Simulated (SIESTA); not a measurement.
LiTaO3 under changes of volume

One of the cells (10.781 Å³/atom); the others are scaled copies at fixed shape and fractional positions:

```
Ta O Li
1.0
     2.59407    1.49769    4.62476
    -2.59407    1.49769    4.62476
     0.00000   -2.99537    4.62476
Ta O Li
2 6 2
Direct
  0.49910 0.49910 0.49910
  0.99910 0.99910 0.99910
  0.13630 0.77357 0.38073
  0.77357 0.38073 0.13630
  0.38073 0.13630 0.77357
  0.88073 0.27357 0.63630
  0.63630 0.88073 0.27357
  0.27357 0.63630 0.88073
  0.21920 0.21920 0.21920
  0.71920 0.71920 0.71920
```

- Program: SIESTA 5.4.2
- Functional: PBE
- Potentials or basis: PseudoDojo 0.4 standard (PBE files)
- Basis: DZP (energy shift 0.003 Ry; two zetas on semicore shells)
- Grid cutoff: 800 Ry
- Energy shift: 0.003 Ry
- k mesh: 6 × 6 × 6
- Occupations: fermi-dirac, width 0.05 eV
- Spin: no spin polarisation

```tsv
volume (Å³/atom)	energy over the lowest point (meV/atom)	pressure (GPa)	gap on the mesh (eV)	largest force (eV/Å)
9.935	81.32	26.5	3.90	1.275
10.146	?	?	?	?
10.358	27.81	14.5	3.73	0.707
10.781	3.18	4.6	3.56	0.238
10.992	0.00	0.3	3.49	0.171
11.203	2.12	-3.5	3.41	0.278
```

Q: What does the run at 10.146 Å³/atom give?

A: Energy over the lowest point 50.60 meV/atom; pressure 20.2 GPa; gap on the mesh 3.81 eV; largest force 0.980 eV/Å.

Worked out: A Birch-Murnaghan fit of order 3 (a polynomial in V^(-2/3)) to the other rows has its minimum at 11.01 Å³/atom with B0 = V·E''(V) = 208 GPa and B' = 4.2 at fixed shape and positions, which overstates the stiffness. It gives 50.64 meV/atom at 10.146 Å³/atom, against the run's 50.60, and -dE/dV = 20.2 GPa, against 20.2. A straight line through the other rows of the gap, of slope -4.08 eV per unit of ln V, gives 3.81 eV, against the run's 3.81.

Energies are extrapolated to zero smearing.

Caveats: short orbitals over semicore shells can move pressures by several GPa; spin-orbit coupling is left out, which moves the levels of the heavy elements; the basis of atomic orbitals isn't converged, which shifts pressures, moduli and gaps; forces of over 1 eV/Å show positions far from the minimum, so gaps and moduli don't describe the material at rest (some runs).

A mesh can miss the band edges.

Run times: 6 timed runs behind this (PBE single point; inputs of 10 atoms) took 3.1 to 3.5 min of wall time each (median 3.3 min), on one thread of Arm Neoverse V1. Launch command of the longest: `siesta < LiTaO3.fdf > LiTaO3.out 2>&1`. The hosts were shared, so the times are rough.
